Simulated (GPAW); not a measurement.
Runs of GPAW 26.7.0 on PtS. It takes space group P4_2/mmc (No. 131, tetragonal). Conventional cell: a = 3.494 Å, b = 3.494 Å, c = 6.116 Å, α = 90.00°, β = 90.00°, γ = 90.00°. Around Pt (site symmetry mmm) lie 4 S at 2.32 Å. S (site symmetry -4m2) is surrounded by 4 Pt at 2.32 Å. The cell comes from a database or a generator and needn't be the stable form of this composition.

```tsv
task	cell	smearing	maxiter	convergence	response ecut	response k mesh	response bands	gap on the mesh (eV)
single point	P4_2/mmc, 18.67 Å³/atom	fermi-dirac 0.05 eV	120	default	-	-	-	0.38
dielectric tensor	P4_2/mmc, 18.67 Å³/atom	fermi-dirac 0.001 eV	150	-	80 eV	6 × 6 × 3	62	0.38
dielectric tensor	P4_2/mmc, 18.95 Å³/atom	fermi-dirac 0.001 eV	150	-	80 eV	6 × 6 × 3	62	0.25
dielectric tensor	P4_2/mmc, 19.23 Å³/atom	fermi-dirac 0.001 eV	150	-	80 eV	6 × 6 × 3	62	(a)
```

Alike in all rows: level PBE; potentials or basis GPAW PAW data sets (gpaw-data 1.2.1), pw; no spin polarisation; k mesh 6 × 6 × 3; cutoff (eV) 500.

Question: Fill in the values left out.

Answer: (a) 0.13.

Caveats: spin-orbit coupling is left out, which moves the levels of the heavy elements; an odd mesh through Γ misses points on the zone boundary, where band edges often lie; the gap is small at this level, which inflates the dielectric constant (some runs); the long-wavelength limit can be off by several per cent where d states take part (some runs); the cutoff is short for stress and forces, so pressures can be off by a GPa or more (some runs).

A k mesh can miss the band edges, and the runs leave out spin-orbit coupling on Pt.

Run times: 4 timed runs behind this (inputs of 4 atoms) took 70 s to 4.4 min of wall time each, on one thread of Arm Neoverse V1 or Intel Xeon at 2.5 GHz (Skylake/Cascade Lake). Of these: PBE single point, 70 s. The hosts were shared, so the times are rough.
